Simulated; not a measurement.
**Property card for TlInTe$_{2}$**

Theory: DFT PBEsol, scalar-relativistic, plane waves, PAW.

Cutoff 420 eV; k points 8×8×8 on the computed 8-atom cell (Γ-centred); Gaussian smearing, width 0.02 eV; no spin polarisation.

The structure is relaxed at this level of theory with its symmetry kept. Whether it is the stable form of this composition wasn't checked.

Space group I4/mcm (No. 140). a = 8.406 Å, b = 8.406 Å, c = 7.130 Å, α = 90.00°, β = 90.00°, γ = 90.00°
```json
{"atom": "Tl", "site": "4a", "symmetry": "422", "x": "0.0000", "y": "0.0000", "z": "0.2500"}
{"atom": "In", "site": "4b", "symmetry": "-42m", "x": "0.0000", "y": "0.5000", "z": "0.2500"}
{"atom": "Te", "site": "8h", "symmetry": "m.2m", "x": "0.1846", "y": "0.6846", "z": "0.0000"}
```

(1) Formation energy from the elements' standard states (uncorrected)?

(2) Kohn–Sham band gap?

(3) Löwdin character of the top 1 eV of the valence band?

(4) Löwdin character of the lowest 1 eV of the conduction band?

(5) Electron masses at the edge by Cartesian direction of the standard setting (m_e; degenerate bands sorted by energy; no spin-orbit coupling)?

(6) Hole masses at the edge by Cartesian direction of the standard setting (m_e; degenerate bands sorted by energy; no spin-orbit coupling)?

(7) Bulk modulus?

(8) Its pressure derivative?

(9) Bader charges (e)?

Spin-orbit coupling is left out, which matters for the bands of heavy elements.

## Answers

(1) -0.327 eV/atom.

(2) 0.16 eV, indirect from M to (0.130, 0.133, 0.367).

(3) Te 5p 82 %, Tl 6s 10 %.

(4) Te 5p 34 %, In 5s 29 %, Tl 6p 21 %, In 5p 7 %.

(5) x: 0.18; y: 0.18; z: 0.11.

(6) x: 0.22; y: 0.22; z: 1.4.

(7) 26.1 GPa.

(8) 5.4.

(9) Tl (2 in the cell) 0.41, In (2 in the cell) 0.68, Te (4 in the cell) -0.55.

Cost: 8 runs of about 29 core-minutes in all, on Arm Neoverse V2 (shared hosts).